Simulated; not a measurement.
Input for the program (plane-wave DFT), NaS:

```yaml
crystal:
  lattice:
    - [0.0, 2.86999, 2.86999]
    - [2.86999, 0.0, 2.86999]
    - [2.86999, 2.86999, 0.0]
  atoms:
    - { symbol: Na, position: [0.0, 0.0, 0.0] }
    - { symbol: S, position: [0.5, 0.5, 0.5], spin: 0.89 }
basis:
  ecutwfc: 420
kpoints:
  mp_grid: { grid: [2, 1, 1] }
hamiltonian:
  xc: pbe
scf:
  occupations: { method: tetrahedron_uncorrected }
  lower_state_search: "off"
  n_extra_bands: 20
output:
  forces: true
  stress: true
  eigenvalues: true
  populations: true
magnetization:
  spin_polarized: true
```

Command:

```bash
dft run input.yaml --threads 1 --pin off --max-ram 1331MiB --backend cpu --events-out ev --progress --plain --runs-dir out
```

Output, shortened (HF is the Harris–Foulkes energy, dr2 the density residual in eV):

```text
Warning: crystal.symmetry: narrowed to the stabiliser of the k-point mesh — unitary ops 48 → 12; excluded 36 operations that carry a point of the 2×1×1 mesh (shift [0, 0, 0]) off the mesh (the run samples exactly the mesh kpoints.mp_grid names, as under crystal.symmetry.detect: false, and its converged state has the mesh's symmetry, not the crystal's …
scf.n_extra_bands = 20 over 8 filled bands (N_el = 15.0): the run solves 28 bands
Pseudopotential: Na, paw, valence charge 9, recommended cutoff 420 eV (normal)
Pseudopotential: S, paw, valence charge 6, recommended cutoff 420 eV (normal)
Crystal: 2 atoms, lattice volume = 47.279 Å³
Basis set: ecut = 420 eV, 941 PW (Γ), exchange–correlation on 60×60×60 points (8 copies of the dense FFT grid, shifted against one another)
Bands: 28, of which v1, the nominal top of the filled ones, is band 8 counted from 1 (7 counted from 0)
Symmetry: 12 space group operations
k-points: 2
Initial density: superposition of atomic densities
Starting moments: Σ|m| = 0.89 μB on 1 of 2 sites
SCF iter   1: HF=-2386.739503 eV  Δρ=2.43e-2 (↑2.43e-2 ↓2.15e-2) dr2=7.67e-1  dr2_m=6.92e-3  M=1.000 μB ∫|m|=1.004 μB
spin=Collinear: Kerker preconditioning applied to the charge; magnetization (m = ρ↑ − ρ↓) channel mixes plain (no charge-response kernel on spin).
SCF iter   2: HF=-2386.596780 eV  Δρ=1.56e-2 (↑1.56e-2 ↓1.47e-2) dr2=4.12e-1  dr2_m=4.04e-3  M=1.000 μB ∫|m|=1.008 μB
SCF iter   3: HF=-2386.531474 eV  Δρ=7.38e-3 (↑5.31e-3 ↓7.38e-3) dr2=7.57e-2  dr2_m=3.78e-3  M=1.000 μB ∫|m|=1.008 μB
SCF iter   4: HF=-2386.553181 eV  Δρ=4.74e-3 (↑2.68e-3 ↓4.74e-3) dr2=2.45e-2  dr2_m=1.40e-3  M=1.000 μB ∫|m|=1.007 μB
   ...
SCF iter  12: F=-2386.561068 eV  HF=-2386.561068 eV  Δρ=7.39e-6 (↑2.10e-6 ↓7.39e-6) dr2=4.08e-8  dr2_m=5.27e-9  M=1.000 μB ∫|m|=1.005 μB
SCF iter  13: F=-2386.561067 eV  HF=-2386.561067 eV  Δρ=3.94e-6 (↑7.64e-7 ↓3.94e-6) dr2=5.96e-9  dr2_m=1.70e-9  M=1.000 μB ∫|m|=1.005 μB
SCF iter  14: F=-2386.561068 eV  HF=-2386.561068 eV  Δρ=5.69e-7 (↑2.40e-7 ↓5.69e-7) dr2=2.20e-10  dr2_m=3.01e-11  M=1.000 μB ∫|m|=1.005 μB
SCF 1 converged in 14 iterations: F = -2386.561068 eV  dr2 = 2.20e-10
SCF converged after 14 iterations
Magnetization: 1.0000 μB (8.0000 up, 7.0000 down)
Absolute magnetization: 1.0040 μB (∫|ρ↑−ρ↓|, with the PAW one-centre terms)
Per-site moments (μB) at R_I (Å): [(0.0139, 1.1838), (0.8018, 1.1838)]
Free energy (F): -2386.561068 eV
E sigma→0 (E₀):  -2386.561068 eV
Entropy (-TS):   -0.013801 eV (-6.900 meV/atom)
Fermi energy:    3.288767 eV
--- Forces (eV/Å), atoms counted from 1 ---
  atom   1  Na    -0.00000000     0.00000000    -0.00000000
  atom   2  S      0.00000000    -0.00000000    -0.00000000
--- Stress (GPa, compression-positive) ---
       12.034590       2.788134       2.788134
        2.788134      12.034590      -2.788134
        2.788134      -2.788134      12.034590
  P = ⅓ Tr σ = 12.0346 GPa (120.346 kbar)
```

These settings were drawn at random to show what each does; none of the numbers is a converged property of the crystal.

Cost: of two timed runs behind this (PBE single point; inputs of 2 atoms), the shorter took 2.1 s of wall time and the longer 2.9 s, on one thread (processor not recorded). The program was a development build.
